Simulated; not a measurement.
**YAlGe: enthalpy against pressure**

YAlGe, Cmcm, a = 4.024 Å, b = 10.321 Å, c = 5.726 Å. The structure is a COD entry; whether it is the stable form wasn't checked. The program: PBEsol, PAW, 420 eV, Γ-centred 10×10×6 mesh on 6 atoms, Gaussian smearing 0.10 eV; no spin polarisation. Cell and atoms are relaxed at each pressure, and no other structure is tried, so the rows at high pressure may lie past a change of phase. y is the enthalpy over the state at zero pressure; there V0 = 19.814 Å³/atom. The pressures are the targets, met within 0.02 GPa.

```
P (GPa) y (eV/atom)
   -2.0      -0.2502
    0.0       0.0000
    2.0       0.2446
    5.0       0.6024
   10.0            ?
   20.0       2.2651
   40.0       4.2620
```

**Question.** Fit y = c1 P + c2 P² + c3 P³ to the other rows, say what c1 and c2 mean, and predict the missing value.

**Answer.** Least squares on the rows shown. y = 0.12348 P − 0.00059977 P² + 4.4121×10⁻⁶ P³. Since dH/dP = V, c1 is V0: 0.12348 eV/GPa × 160.2 = 19.781 Å³ against 19.814; c2 = −V0/(2B0) gives B0 = 103 GPa, where a Birch–Murnaghan fit to the volumes of the same runs (not shown) gives 88 GPa: a cubic over this range folds the higher terms into c2. At P = 10.0 the fit asked for gives 1.1792 eV/atom. The run gave 1.1775 eV/atom, so the fit is 0.0017 eV/atom too high, 0.038 % of the span of the series, against an rms of 0.0004 eV/atom on the fitted rows. With a term in P⁴ added, a fit to the same known rows predicts 1.1772 eV/atom, so most of the miss is curvature that the known rows already hold.

The mesh isn't the same in all rows (10×10×6, 10×10×8).

Run times: 7 of the runs behind this (inputs of 6 atoms) took 50 s to 3.1 min of wall time each (median 56 s), on one thread of Arm Neoverse V1 or Intel Xeon 6975P-C (Granite Rapids). For example: PBEsol cell relaxation, 3.1 min. Launch command: `dft run input.yaml --threads 1 --pin off --max-ram 2560MiB --backend cpu --events-out ev --progress --plain --runs-dir out`. The hosts were shared, so the times are rough. The program was a development build.
